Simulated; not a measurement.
Method: DFT PBE, scalar-relativistic, plane waves, PAW. Settings: cutoff 420 eV, Γ-centred meshes spaced at most about 0.3 Å⁻¹, and about 0.25 Å⁻¹ or finer for metals (2π included), Gaussian smearing. No spin polarisation in the final relaxations.

All energies are static (0 K, no zero-point motion). Lower structures may exist.

**Question.** Order these relaxed structures of BiTe₃ by energy, lowest first, with the energy over the lowest of them.
A.

```
CELL_PARAMETERS angstrom
2.15703 1.24536 8.29677
-2.15703 1.24536 8.29677
0.00000 -2.49073 8.29677
ATOMIC_POSITIONS crystal
Bi 0.39276 0.39276 0.39276
Te 0.22338 0.22338 0.22338
Te 0.97757 0.97757 0.97757
Te 0.80478 0.80478 0.80478
```

B.

```
CELL_PARAMETERS angstrom
3.90353 0.00000 0.00000
0.00000 3.90353 0.00000
0.00000 0.00000 10.64255
ATOMIC_POSITIONS crystal
Bi 0.00000 0.00000 0.39209
Te 0.00000 0.00000 0.97168
Te 0.50000 0.50000 0.26110
Te 0.00000 0.00000 0.72761
```

C.

```
CELL_PARAMETERS angstrom
5.63900 0.00000 0.00000
-2.81950 4.88352 0.00000
0.00000 0.00000 5.95266
ATOMIC_POSITIONS crystal
Bi 0.00000 0.00000 0.00000
Te 0.00000 0.00000 0.50000
Te 0.33333 0.66667 0.50000
Te 0.66667 0.33333 0.50000
```

D.

```
CELL_PARAMETERS angstrom
5.24862 0.00000 0.00000
-2.62431 4.54544 0.00000
0.00000 0.00000 8.94569
ATOMIC_POSITIONS crystal
Bi 0.66667 0.33333 0.00000
Te 0.00000 0.00000 0.00000
Te 0.66667 0.33333 0.65138
Te 0.66667 0.33333 0.34862
```

**Answer.** A (0 meV/atom), B (133 meV/atom), D (354 meV/atom), C (567 meV/atom). Forms: A R3m; B P4mm; D P-6m2; C P6/mmm. Counting Te atoms around Bi (those within 1.25 times the shortest such distance or 1.15 times the sum of covalent radii; a plus sign parts nearer from farther groups): A has Bi 6; B has Bi 4+1; D has Bi 5; C has Bi 2. B holds Te–Te pairs (shortest 2.60 Å); D holds Te–Te pairs (shortest 2.71 Å) (bonds between like non-metal atoms; other contacts aren't counted). Even the lowest lies +0.05 eV/atom against the elements.

Weakly bound directions are ill-defined at this level, which has no dispersion term (P4mm), and this can change margins and order among such cells. Spin–orbit coupling, which can matter for Bi and Te, is left out. In R3m, P4mm, P-6m2, P6/mmm an odd number of electrons in the primitive cell allows no gap without spin; a larger cell or a magnetic state could open one. A magnetic state wasn't ruled out in cells without spin, among them R3m, P4mm, P-6m2, P6/mmm. The R3m cell at 33.4 Å³/atom was relaxed from a Materials Project cell. Cells relaxed within their symmetry can be saddle points. Some types were kept out of the candidates beforehand, so the set may lack a known form.

Time and hardware: 4 of the runs behind this (PBE cell relaxation; inputs of 4 atoms) took 88 s to 8.3 min of wall time each, on one thread of Intel Xeon Platinum 8488C (Sapphire Rapids). Launch command: `dft run input.yaml --threads 1 --pin off --max-ram 2560MiB --backend cpu --events-out ev --progress --plain --runs-dir out`. The hosts were shared with other jobs. The program was a development build.
